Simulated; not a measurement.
Runs of the program on Cu3AsSe4. The structure is tetragonal, space group I-42m (No. 121). The conventional cell has a = 5.559 Å, b = 5.559 Å, c = 11.050 Å, α = 90.00°, β = 90.00°, γ = 90.00°. Se (site symmetry m) is surrounded by 3 Cu at 2.38 to 2.40 Å and 1 As at 2.45 Å. As (site symmetry -42m) is surrounded by 4 Se at 2.45 Å. Around Cu (site symmetry -42m) lie 4 Se at 2.40 Å. Cu (site symmetry -4) has 4 Se at 2.38 Å as nearest neighbours. The cell comes from a database or a generator and needn't be the stable form of this composition.

```csv
level,U,hubbard projectors,double counting,gap on the mesh (eV),pressure (GPa),largest force (eV/Å)
PBEsol+U,Cu d U = 3 eV,ortho-atomic (the default),fll (the default),none,-1.2,0.09
PBEsol+U,Cu d U = 4 eV,ortho-atomic (the default),fll (the default),none,-1.1,(c)
PBEsol+U,Cu d U = 8 eV,ortho-atomic (the default),fll (the default),none,-0.6,(b)
PBEsol+U,Cu d U = 5 eV,ortho-atomic (the default),fll (the default),none,-1.0,0.27
PBEsol+U,Cu d U = 1 eV,ortho-atomic (the default),fll (the default),none,-1.2,0.13
PBEsol+U,Cu d U = 6 eV,ortho-atomic (the default),fll (the default),none,-0.9,0.35
PBEsol,-,-,-,none,-1.1,(a)
PBEsol+U,Cu d U = 2 eV,ortho-atomic (the default),fll (the default),none,-1.2,0.03
```

Alike in all rows: task projected density of states; potentials or basis built-in PAW; no spin polarisation; cell as given; k mesh 7 × 7 × 7; cutoff (eV) 420; smearing fermi-dirac 0.05 eV.

Fill in the values left out.

(a) 0.24; (b) 0.49; (c) 0.19.

Caveats: the run has no spin polarisation; the PAW data sets come from PBE, with cores solved anew for the run's functional, which leaves a small shift of forces and pressure; the density of states is complete only up to the lowest level of the last band computed; U without spin polarisation on a metal has little footing (some runs).

A k mesh can miss the band edges, and the runs leave out spin-orbit coupling on As, Se.

A gap of «none» marks a metal or a gap under the smearing width.

Cost: 8 timed runs behind this (inputs of 8 atoms) took 69 to 75 s of wall time each (median 73 s), on 4 threads of Arm Neoverse V2. Launch command: `dft run input.yaml --threads 4 --pin off --max-ram 11264MiB --backend cpu --events-out ev --progress --plain --runs-dir out`. The hosts were shared, so the times are rough. The program was a development build.
